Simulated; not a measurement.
Calculated with an electronic-structure code: ScCuO2, single run

The command:

```bash
dft run input.yaml --threads 1 --pin off --max-ram 2560MiB --backend cpu --events-out ev --progress --plain --runs-dir out
```

The input file (plane waves):

```yaml
crystal:
  lattice:
    - [3.2417729, 0.0, 0.0]
    - [-1.62088645, 2.80745355, 0.0]
    - [0.0, 0.0, 11.49698529]
  atoms:
    - { symbol: Cu, position: [0.3333, 0.6667, 0.25] }
    - { symbol: Cu, position: [0.6666, 0.3333, 0.75] }
    - { symbol: Sc, position: [0.0, 0.0, 0.0] }
    - { symbol: Sc, position: [0.0, 0.0, 0.5] }
    - { symbol: O, position: [0.3333, 0.6667, 0.08945] }
    - { symbol: O, position: [0.6666, 0.3333, 0.58945] }
    - { symbol: O, position: [0.3333, 0.6667, 0.41055] }
    - { symbol: O, position: [0.6667, 0.3334, 0.91055] }
kpoints:
  mp_grid: { grid: [6, 6, 2], shift: [0, 0, 0] }
magnetization:
  spin_polarized: true
scf:
  occupations: { method: gaussian, width: 0.0177 }
hamiltonian:
  pseudopotentials: { kind: paw }
  xc: r2scan
  hubbard:
    projectors: all-electron-ortho-atomic
    sites: [{ species: Cu, l: d, u: 5.96, j: 0.83 }]
basis:
  ecutwfc: 500
  xc_grid: 3
output:
  forces: true
  stress: true
  eigenvalues: true
```

Origin of the cell: a database entry, scaled a little.

Output (shortened):

```
Cu: projections on atomic orbitals take those of the free atom [Ne] 3s2 3p6 3d10 4s1, of charge +0.00 (hamiltonian.pseudopotentials.projection_atoms); the dataset's partial waves leave at mos […]
Sc: projections on atomic orbitals take those of the free atom [Ne] 3s2 3p6 3d1 4s2, of charge +0.00 (hamiltonian.pseudopotentials.projection_atoms); the dataset's partial waves leave at most […]
O: projections on atomic orbitals take those of the free atom [He] 2s2 2p4, of charge +0.00 (hamiltonian.pseudopotentials.projection_atoms); the dataset's partial waves leave at most 1.9e-8 o […]
band count auto-derived: 52 (N_el = 84.0; filled up to band 42; 51 by the electrons, moments and atoms)
Pseudopotentials: kind: paw
Pseudopotential: Cu, paw, valence charge 19, recommended cutoff 500 eV (meta_gga), Cu.paw
Pseudopotential: Sc, paw, valence charge 11, recommended cutoff 500 eV (meta_gga), Sc.paw
Pseudopotential: O, paw, valence charge 6, recommended cutoff 500 eV (meta_gga), O.paw
Functional definition: r2SCAN
  exchange = r2scan_x(k0 = k0, k1 = k1, a1 = a1)
  correlation = r2scan_c
[… 15 lines left out …]
Initial density: superposition of atomic densities (chi_scale 0.1, normalization cell, long waves kept (reshape's long-wave potential 0.15 eV rms))
Functional: x = r2scan, c = r2scan; τ floored in thin density (d = 2e-4 eV/Å³)
SCF iter   1: F=—  HF=-19826.781573 eV  Δρ=3.59e-2  dr2=3.77e0  dr2_τ=7.29e-2  dr2_m=0.00e0  M=0.000 μB ∫|m|=0.000 μB
SCF iter   2: F=—  HF=-19826.488092 eV  Δρ=1.73e-2  dr2=8.59e-1  dr2_τ=1.74e-2  dr2_m=0.00e0  M=0.000 μB ∫|m|=0.000 μB  defer=80
SCF iter   3: F=—  HF=-19826.736189 eV  Δρ=1.23e-2  dr2=4.34e-1  dr2_τ=6.01e-3  dr2_m=0.00e0  M=0.000 μB ∫|m|=0.000 μB  defer=87
SCF iter   4: F=—  HF=-19826.822803 eV  Δρ=9.62e-3  dr2=2.50e-1  dr2_τ=3.83e-3  dr2_m=0.00e0  M=0.000 μB ∫|m|=0.000 μB  defer=87
SCF iter   5: F=—  HF=-19826.971227 eV  Δρ=1.30e-3  dr2=5.94e-3  dr2_τ=1.52e-4  dr2_m=0.00e0  M=0.000 μB ∫|m|=0.000 μB  defer=87
SCF iter   6: F=—  HF=-19826.978425 eV  Δρ=3.22e-3  dr2=2.48e-2  dr2_τ=9.89e-5  dr2_m=0.00e0  M=0.000 μB ∫|m|=0.000 μB  defer=81
SCF iter   7: F=—  HF=-19826.971156 eV  Δρ=8.33e-4  dr2=1.85e-3  dr2_τ=2.47e-5  dr2_m=0.00e0  M=0.000 μB ∫|m|=0.000 μB  defer=81
SCF iter   8: F=—  HF=-19826.971021 eV  Δρ=2.58e-4  dr2=2.41e-4  dr2_τ=2.02e-6  dr2_m=0.00e0  M=0.000 μB ∫|m|=0.000 μB  defer=81
SCF iter   9: F=—  HF=-19826.971093 eV  Δρ=1.15e-4  dr2=4.93e-5  dr2_τ=6.85e-7  dr2_m=0.00e0  M=0.000 μB ∫|m|=0.000 μB  defer=81
SCF iter  10: F=—  HF=-19826.971085 eV  Δρ=2.58e-5  dr2=1.87e-6  dr2_τ=1.24e-8  dr2_m=0.00e0  M=0.000 μB ∫|m|=0.000 μB  defer=81
SCF iter  11: F=—  HF=-19826.971086 eV  Δρ=8.56e-6  dr2=2.15e-7  dr2_τ=2.71e-9  dr2_m=0.00e0  M=0.000 μB ∫|m|=0.000 μB  defer=81
SCF iter  12: F=-19826.971086 eV  HF=-19826.971086 eV  Δρ=1.82e-6  dr2=1.15e-8  dr2_τ=2.28e-10  dr2_m=0.00e0  M=0.000 μB ∫|m|=0.000 μB
SCF 1 converged in 12 iterations: F = -19826.971086 eV  dr2 = 1.15e-8
SCF converged after 12 iterations
Magnetization: 0.0000 μB (42.0000 up, 42.0000 down)
Absolute magnetization: 0.0000 μB (∫|ρ↑−ρ↓|)
Spin contamination: 0.0000 ħ² per cell (⟨S²⟩ above its minimum at these occupations)
Per-site moments (μB) at R_I (Å): [(0.0, 0.761409), (0.0, 0.761409), (0.0, 0.880853), (0.0, 0.880854), (0.0, 0.761409), (0.0, 0.761409), (0.0, 0.761409), (0.0, 0.761409)]
Free energy (F): -19826.971086 eV
Harris-Foulkes:  -19826.971086 eV  (|F-HF|=7.63e-9)
Internal energy: -19826.971086 eV  (E = F + TS)
E sigma→0 (E₀):  -19826.971086 eV
Fermi energy:    9.753944 eV
--- Per-component energies (eV) ---
  E_band       = -1402.448878
  E_kinetic    = 1830.979856
  E_local      = -13369.498839  (includes V_loc(G=0)·N_el)
  E_nonlocal   = 1158.175907
  E_hartree    = 5660.617728
  E_xc         = -661.850021
  E_vxc        = -955.101813  (∫ρ·V_xc dr)
  E_hubbard    = 1.136252  (on-site DFT+U / exact-exchange correction)
  E_vhub       = -47.793130  (the Hubbard potential's part of the band-sum identity)
  E_paw        = -5940.827900  (= ΣΔE_a)
  E_vpaw       = -1403.872450  (= ΣTr[D̂ρ^β])
  E_aug_tail   = 0.004250  (compensation charges beyond the density's cutoff)
  E_vtau       = 63.422290  (kinetic-family band-sum trace: ∫τ·v_τ [+ j·A + Jᵃ·Aᵃ] dr)
  E_ewald      = -8504.501354
  E_core_change = -1.206963  (= ΣΔE_core)
  E_smearing   = -0.000000  (= −TS)
  Σ components = -19826.971086   (vs F -19826.971086, Δ=0.00e0)
--- DFT+U+J on-site energies (Liechtenstein; fll double counting; per corrected site; eV) ---
  site 0 (l=d): U=5.9600  J=0.8300  Tr N=9.7594  E_int=239.603978  E_dc=239.035859  E_U=0.568119
  site 1 (l=d): U=5.9600  J=0.8300  Tr N=9.7594  E_int=239.603679  E_dc=239.035547  E_U=0.568132
--- Forces (eV/Å), atoms counted from 1 ---
  atom   1  Cu     0.000028    -0.000022     0.000017
  atom   2  Cu     0.000160     0.000337    -0.000017
  atom   3  Sc    -0.000507     0.000868    -0.000009
  atom   4  Sc    -0.001007     0.000003     0.000009
  atom   5  O      0.000878    -0.000090    -0.377216
  atom   6  O      0.000439     0.000627    -0.377193
  atom   7  O      0.000495    -0.000754     0.377206
  atom   8  O     -0.000483    -0.000969     0.377202
  max |Σ_I F_I| component: 1.89e-6 eV/Å
--- Stress (GPa, compression-positive) ---
       -3.782094      -0.000480       0.002028
       -0.000480      -3.782371       0.003513
        0.002028       0.003513      -1.336471
  P = ⅓ Tr σ = -2.9670 GPa (-29.670 kbar)
Occupation matrices written to <dir>
```

Caveats: spin is on but no moment was typed.

It ran for 38 s on 1 thread of Intel(R) Xeon(R) Platinum 8488C (Sapphire Rapids), with other jobs on the host, peak memory 0.9 GiB, from the program's own first density.
